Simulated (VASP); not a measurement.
# ZrB (I4mm) in VASP: a series of runs

One crystal, ZrB, is run at these levels: r2SCAN; tasks: single point.

All numbers are computed with VASP 6.6.1; they aren't measurements. Logs are shortened: lines on timing, memory, paths and dates and some standing lists are left out, and cuts for length are marked.

### 1 Starting point

It takes space group I4mm (No. 107, tetragonal). Conventional cell: a = 3.288 Å, b = 3.288 Å, c = 4.650 Å, α = 90.00°, β = 90.00°, γ = 90.00°. Around Zr (site symmetry 4mm) lie 6 B at 2.32 to 2.33 Å. B (site symmetry 4mm) is surrounded by 6 Zr at 2.32 to 2.33 Å.

### 2 Single point, r2SCAN

POSCAR reads:

```
ZrB
1.0
    0.0000000000      2.3250000000      2.3250000000
    2.3250000000      0.0000000000      2.3250000000
    2.3250000000      2.3250000000      0.0000000000
Zr B
1 1
Direct
    0.0000000000      0.0000000000      0.0000000000
    0.4978494624      0.4978494624      0.5021505376
```

INCAR.step1 reads:

```
ALGO     = Normal         # electronic algorithm
EDIFF    = 1E-4           # SCF threshold, eV
ENCUT    = 520            # plane-wave cutoff, eV
GGA      = PE             # functional
ISMEAR   = 0              # smearing method
LASPH    = True           # aspherical terms in the spheres
LCHARG   = False          # write CHGCAR
LREAL    = False          # projectors in reciprocal space
LWAVE    = True           # write WAVECAR
NBANDS   = 14             # bands
NELM     = 100            # most SCF steps
PREC     = Accurate       # precision mode
SIGMA    = 0.02           # smearing width, eV
```

INCAR.step2 reads:

```
ALGO     = Normal         # electronic algorithm
EDIFF    = 1E-7           # SCF threshold, eV
ENCUT    = 520            # plane-wave cutoff, eV
ISIF     = 2              # what is computed and relaxed
ISMEAR   = 0              # smearing method
ISTART   = 1            
LASPH    = True           # aspherical terms in the spheres
LCHARG   = False          # write CHGCAR
LMIXTAU  = True         
LREAL    = False          # projectors in reciprocal space
LWAVE    = False          # write WAVECAR
METAGGA  = R2SCAN         # meta-GGA
NBANDS   = 14             # bands
NELM     = 100            # most SCF steps
PREC     = Accurate       # precision mode
SIGMA    = 0.02           # smearing width, eV
```

KPOINTS reads:

```
k-points
0
Gamma
  12 12 12
```

Potentials or basis: VASP PAW PBE potentials, release 64 (Zr_sv, B).

The run is started by

```bash
> cat potpaw_PBE.64/Zr_sv/POTCAR potpaw_PBE.64/B/POTCAR > POTCAR
> cp INCAR.step1 INCAR
> mpirun -np 1 vasp_std > vasp.out
> cp INCAR.step2 INCAR
> mpirun -np 1 vasp_std > vasp.out
```

OUTCAR:

```text
EDIFF = 1E-7
   ENCUT = 520
   ISIF = 2
   ISMEAR = 0
   ISTART = 1
   LASPH = True
   LREAL = False
   METAGGA = R2SCAN
   NELM = 100
   PREC = Accurate

 ion  position               nearest neighbor table
   1  0.000  0.000  0.000-   2 2.32   2 2.33   2 2.33   2 2.33   2 2.33   2 2.33
   2  0.498  0.498  0.502-   1 2.32   1 2.33   1 2.33   1 2.33   1 2.33   1 2.33

  LATTYP: Found a face centered cubic cell.
 ALAT       =     4.6500000000

  Lattice vectors:

 A1 = (   0.0000000000,   2.3250000000,   2.3250000000)
 A2 = (   2.3250000000,   0.0000000000,   2.3250000000)
 A3 = (   2.3250000000,   2.3250000000,   0.0000000000)

Analysis of symmetry for initial positions (statically):
=====================================================================
 Subroutine PRICEL returns:
 Original cell was already a primitive cell.

 Routine SETGRP: Setting up the symmetry group for a
 face centered cubic supercell.

 Subroutine GETGRP returns: Found  8 space group operations
 (whereof  8 operations were pure point group operations)
 out of a pool of 48 trial point group operations.

The static configuration has the point symmetry C_4v.

Analysis of symmetry for dynamics (positions and initial velocities):
=====================================================================
 Subroutine PRICEL returns:
 Original cell was already a primitive cell.

 Routine SETGRP: Setting up the symmetry group for a
 face centered cubic supercell.

 Subroutine GETGRP returns: Found  8 space group operations
 (whereof  8 operations were pure point group operations)
 out of a pool of 48 trial point group operations.

The dynamic configuration has the point symmetry C_4v.

 Subroutine INISYM returns: Found  8 space group operations
 (whereof  8 operations are pure point group operations),
 and found     1 'primitive' translations

----------------------------------------------------------------------------------------

                                     Primitive cell

  volume of cell :      25.1362

  direct lattice vectors                    reciprocal lattice vectors
     0.000000000  2.325000000  2.325000000    -0.215053763  0.215053763  0.215053763
     2.325000000  0.000000000  2.325000000     0.215053763 -0.215053763  0.215053763
     2.325000000  2.325000000  0.000000000     0.215053763  0.215053763 -0.215053763

  length of vectors
     3.288046533  3.288046533  3.288046533     0.372484045  0.372484045  0.372484045

  position of ions in fractional coordinates (direct lattice)
     0.000000000  0.000000000  0.000000000
     0.497849462  0.497849462  0.502150538

  ion indices of the primitive-cell ions
   primitive index   ion index
                 1           1
                 2           2

----------------------------------------------------------------------------------------

 KPOINTS: k-points

Automatic generation of k-mesh.
 Grid dimensions read from file:
 generate k-points for:   12   12   12

 Generating k-lattice:

  Cartesian coordinates                     Fractional coordinates (reciprocal lattice)
    -0.017921147  0.017921147  0.017921147     0.083333333  0.000000000  0.000000000
     0.017921147 -0.017921147  0.017921147     0.000000000  0.083333333  0.000000000
     0.017921147  0.017921147 -0.017921147     0.000000000  0.000000000  0.083333333

  Length of vectors
     0.031040337  0.031040337  0.031040337

  Shift w.r.t. Gamma in fractional coordinates (k-lattice)
     0.000000000  0.000000000  0.000000000

 Subroutine IBZKPT returns following result:
 ===========================================

 Found    163 irreducible k-points:

 Following reciprocal coordinates:
            Coordinates               Weight
  0.000000  0.000000  0.000000      1.000000
  0.083333  0.000000  0.000000      8.000000
  0.166667  0.000000  0.000000      8.000000
  0.250000  0.000000  0.000000      8.000000
  0.333333  0.000000  0.000000      8.000000
  0.416667  0.000000  0.000000      8.000000
[... 16 lines left out ...]
  0.000000 -0.333333  0.083333     16.000000
 -0.250000  0.083333  0.000000      8.000000
 [... further k-points ...]
   k-points           NKPTS =    163   k-points in BZ     NKDIM =    163   number of bands    NBANDS=     14
   number of dos      NEDOS =    301   number of ions     NIONS =      2
   total plane-waves  NPLWV =  13824
   dimension x,y,z NGX =    24 NGY =   24 NGZ =   24
   dimension x,y,z NGXF=    48 NGYF=   48 NGZF=   48
   ions per type =               1   1
   NGX,Y,Z   is equivalent  to a cutoff of  12.13, 12.13, 12.13 a.u.
   NGXF,Y,Z  is equivalent  to a cutoff of  24.27, 24.27, 24.27 a.u.
 SYSTEM =  unknown system
   PREC   = accura    normal or accurate (medium, high low for compatibility)
   ISTART =      1    job   : 0-new  1-cont  2-samecut
   ICHARG =      0    charge: 1-file 2-atom 10-const
   ISPIN  =      1    spin polarized calculation?
   LNONCOLLINEAR =      F non collinear calculations
   LSORBIT =      F    spin-orbit coupling
   LASPH  =      T    aspherical Exc in radial PAW
   ENCUT  =  520.0 eV  38.22 Ry    6.18 a.u.   6.11  6.11  6.11*2*pi/ulx,y,z
   NELM   =    100;   NELMIN=  2; NELMDL=  0     # of ELM steps
   EDIFF  = 0.1E-06   stopping-criterion for ELM
   LREAL  =      F    real-space projection
   EDIFFG = 0.1E-05   stopping-criterion for IOM
   NSW    =      0    number of steps for IOM
   IBRION =     -1    ionic relax: 0-MD 1-quasi-New 2-CG
   NFREE  =      0    steps in history (QN), initial steepest desc. (CG)
   ISIF   =      2    stress and relaxation
   ISYM   =      2    0-nonsym 1-usesym 2-fastsym
   POTIM  = 0.5000    time-step for ionic-motion
   TEBEG  =    0.0;   TEEND  =   0.0 temperature during run
   PSTRESS=    0.0 pullay stress
   NELECT =      15.0000    total number of electrons
   NUPDOWN=      -1.0000    fix difference up-down
   EMIN   =  10.00;   EMAX   =-10.00  energy-range for DOS
   EFERMI =   0.00;   METHOD = LEGACY
   ISMEAR =     0;   SIGMA  =   0.02  broadening in eV -4-tet -1-fermi 0-gaus
   EFERMI_NEDOS =   21; number of points for ismear=-14 and -15
   IALGO  =     38    algorithm
   IMIX   =      4    mixing-type and parameters
     AMIX     =   0.40;   BMIX     =  1.00
     AMIX_MAG =   1.60;   BMIX_MAG =  1.00
  volume/ion in A,a.u.               =      12.57        84.81
  Fermi-wavevector in a.u.,A,eV,Ry     =   1.378285  2.604581 25.846565  1.899669
  Thomas-Fermi vector in A             =   2.503360
   LORBIT       =      0    0 simple, 1 ext, 2 COOP (PROOUT), +10 PAW based schemes
   METAGGA = R2SCAN    functional components
   LHFCALC =     F    Hartree Fock is set to
   AEXX    =    0.0000 exact exchange contribution
   IVDW    =     0    specifies the selected vdW correction
   LEPSILON=     F    determine dielectric tensor
   LRPA    =     F    only Hartree local field effects (RPA)
 non-spin polarized calculation
 Gauss-broadening in eV      SIGMA  =   0.02
  energy-cutoff  :      520.00
  volume of cell :       25.14
 maximum number of plane-waves:       700
   NGX = 13   NGY = 13   NGZ = 13

 number of electron      15.0000000 magnetization

 Free energy of the ion-electron system (eV)
  ---------------------------------------------------
  ext. energy  EPLUGINS =         0.00000000
  ---------------------------------------------------
  free energy    TOTEN  =       -30.52924187 eV

  energy without entropy =      -30.52882693  energy(sigma->0) =      -30.52903440

 E-fermi :   8.9811     XC(G=0): -13.1429

 val. band max:        8.9782597198   @ k =   0.0000   0.5000   0.2500
 cond. band min:       9.0694547056   @ k =   0.3333   0.1667   0.0833
 fundamental gap:      0.0911949858
 Fermi energy:         8.9810574487

 k-point     1 :       0.0000    0.0000    0.0000
  band No.  band energies     occupation
      1     -39.3976      2.00000
      2     -16.4285      2.00000
      3     -16.4283      2.00000
      4     -16.4283      2.00000
      5       0.0915      2.00000
      6      11.1876      0.00000
      7      11.1876      0.00000
      8      11.1900      0.00000
      9      12.8435      0.00000
     10      12.8860      0.00000
     11      13.0185      0.00000
     12      13.0185      0.00000
     13      13.0592      0.00000
     14      20.6486      0.00000

 k-point     2 :       0.0833    0.0000    0.0000
  band No.  band energies     occupation
      1     -39.3890      2.00000
      2     -16.5018      2.00000
      3     -16.4348      2.00000
      4     -16.4347      2.00000
      5       0.2915      2.00000
      6      10.5448      0.00000
      7      10.9625      0.00000
      8      10.9656      0.00000
      9      11.8296      0.00000
     10      11.8319      0.00000
     11      13.3450      0.00000
     12      14.6907      0.00000
     13      14.6936      0.00000
     14      21.1407      0.00000

 k-point     3 :       0.1667    0.0000    0.0000
  band No.  band energies     occupation
      1     -39.3653      2.00000
      2     -16.6978      2.00000
      3     -16.4523      2.00000
      4     -16.4522      2.00000
      5       0.8569      2.00000
      6       9.3482      0.00000
      7       9.8748      0.00000
      8       9.8765      0.00000
      9      12.1258      0.00000
     10      12.1263      0.00000
     11      13.7831      0.00000
     12      16.6334      0.00000
     13      16.6351      0.00000
     14      22.3739      0.00000
[... 324 lines left out ...]
 k-point    23 :       0.0000   -0.3333    0.0833
  band No.  band energies     occupation
      1     -39.2863      2.00000
      2     -17.2560      2.00000
      3     -16.5748      2.00000
      4     -16.4968      2.00000
      5       3.1291      2.00000
      6       6.4195      2.00000
      7       7.8556      2.00000
      8       8.1323      2.00000
      9      13.7573      0.00000
     10      14.4131      0.00000
     11      15.6478      0.00000
     12      20.0149      0.00000
     13      20.4225      0.00000
     14      22.2223      0.00000

 k-point    24 :      -0.2500    0.0833    0.0000
  band No.  band energies     occupation
      1     -39.3162      2.00000
      2     -17.0402      2.00000
      3     -16.5540      2.00000
      4     -16.4678      2.00000
      5       2.1398      2.00000
      6       7.5400      2.00000
      7       8.3832      2.00000
      8       8.6975      2.00000
      9      12.7658      0.00000
     10      13.7453      0.00000
     11      14.8693      0.00000
     12      18.2360      0.00000
     13      20.4695      0.00000
     14      22.2486      0.00000

 [... further k-points ...]

------------------------ aborting loop because EDIFF is reached ----------------------------------------

  FORCE on cell =-STRESS in cart. coord.  units (eV):
  Direction    XX          YY          ZZ          XY          YZ          ZX
  --------------------------------------------------------------------------------------
  -------------------------------------------------------------------------------------
  Total        5.7933202      5.7933202      5.7978694      0.0000000      0.0000000      0.0000000
  in kB      369.2659361    369.2659361    369.5558999      0.0000000      0.0000000      0.0000000
  external PRESSURE =     369.3625907 kB  Pullay stress =       0.0000000 kB

 VOLUME and BASIS-vectors are now :
 -----------------------------------------------------------------------------
  energy-cutoff  :      520.00
  volume of cell :       25.14
      direct lattice vectors                 reciprocal lattice vectors
     0.000000000  2.325000000  2.325000000    -0.215053763  0.215053763  0.215053763
     2.325000000  0.000000000  2.325000000     0.215053763 -0.215053763  0.215053763
     2.325000000  2.325000000  0.000000000     0.215053763  0.215053763 -0.215053763

 POSITION                                       TOTAL-FORCE (eV/Angst)
 -----------------------------------------------------------------------------------
      0.00000      0.00000      0.00000         0.000000      0.000000     -0.099216
      2.32500      2.32500      2.31500         0.000000      0.000000      0.099216
 -----------------------------------------------------------------------------------
    total drift:                                0.000000      0.000000      0.000103

  FREE ENERGIE OF THE ION-ELECTRON SYSTEM (eV)
  ---------------------------------------------------
  free  energy   TOTEN  =       -30.5292418682 eV

  energy  without entropy=      -30.5288269322  energy(sigma->0) =      -30.52903440
```

It took 87 s on 1 thread of Intel Xeon Platinum 8559C (Emerald Rapids), shared host; peak memory 0.19 GiB.

Results:

```
Free energy            : -30.5292 eV
Pressure               : 36.9 GPa
Largest force          : 0.099 eV/Å
Band gap on the k mesh : none (metal or under the smearing width)
```

Forces in eV/Å, atoms in the order of the input:
```
Zr   0.000  0.000 -0.099
B    0.000  0.000  0.099
```

Caveat: the pressure on the cell as given is tens of GPa; the PAW data sets were made with another functional, which shifts forces and pressure a little.

### 3 Single point, r2SCAN

POSCAR, as its differences from that of step 2:

```diff
@@ -9,2 +9,2 @@
     0.0000000000      0.0000000000      0.0000000000
-    0.4978494624      0.4978494624      0.5021505376
+    0.5000000000      0.5000000000      0.5000000000
```

INCAR.step1 reads:

```
SYSTEM = ZrB
PREC = Accurate
ENCUT = 520
ISMEAR = 0
SIGMA = 0.02
LREAL = .FALSE.
LASPH = .TRUE.
NELM = 100
NBANDS = 14
GGA = PE
ALGO = Normal
EDIFF = 1E-4
LWAVE = .TRUE.
LCHARG = .FALSE.
```

INCAR.step2 reads:

```
SYSTEM = ZrB
PREC = Accurate
ENCUT = 520
EDIFF = 1E-6
ISMEAR = 0
SIGMA = 0.02
LREAL = .FALSE.
LASPH = .TRUE.
NELM = 100
ALGO = Normal
ISIF = 2
LWAVE = .FALSE.
LCHARG = .TRUE.
METAGGA = R2SCAN
LMIXTAU = .TRUE.
LELF = .TRUE.
LVHAR = .TRUE.
NBANDS = 14
ISTART = 1
```

KPOINTS reads:

```
Automatic mesh
0
G
  12 12 12
  0 0 0
```

Potentials or basis: VASP PAW PBE potentials, release 64 (Zr_sv, B).

The run is started by

```bash
> cat potpaw_PBE.64/Zr_sv/POTCAR potpaw_PBE.64/B/POTCAR > POTCAR
> cp INCAR.step1 INCAR
> mpirun -np 1 vasp_std > vasp.out
> cp INCAR.step2 INCAR
> mpirun -np 1 vasp_std > vasp.out
```

Wall time 35 s (1 thread of Intel Xeon Platinum 8559C (Emerald Rapids), shared host); peak memory 0.16 GiB.

Results (log left out):

| Property | Result |
| --- | --- |
| Free energy | -30.5297 eV |
| Pressure | 36.9 GPa |
| Band gap on the k mesh | none (metal or under the smearing width) |

Levels at points of the mesh, in eV from the Fermi level:
| k point | band 5 | band 6 | band 7 | band 8 | band 9 | band 10 | band 11 | band 12 |
| --- | --- | --- | --- | --- | --- | --- | --- | --- |
| (0.00, 0.00, 0.00) | -8.89 | 2.21 | 2.21 | 2.21 | 3.90 | 3.90 | 4.04 | 4.04 |
| (0.50, 0.00, 0.00) | -4.36 | -4.02 | -1.47 | -1.47 | 6.20 | 6.20 | 7.91 | 8.63 |
| (0.50, 0.50, 0.00) | -7.00 | -1.05 | -0.39 | 2.68 | 2.68 | 5.72 | 7.41 | 7.41 |

Caveat: the pressure on the cell as given is tens of GPa; the PAW data sets were made with another functional, which shifts forces and pressure a little.
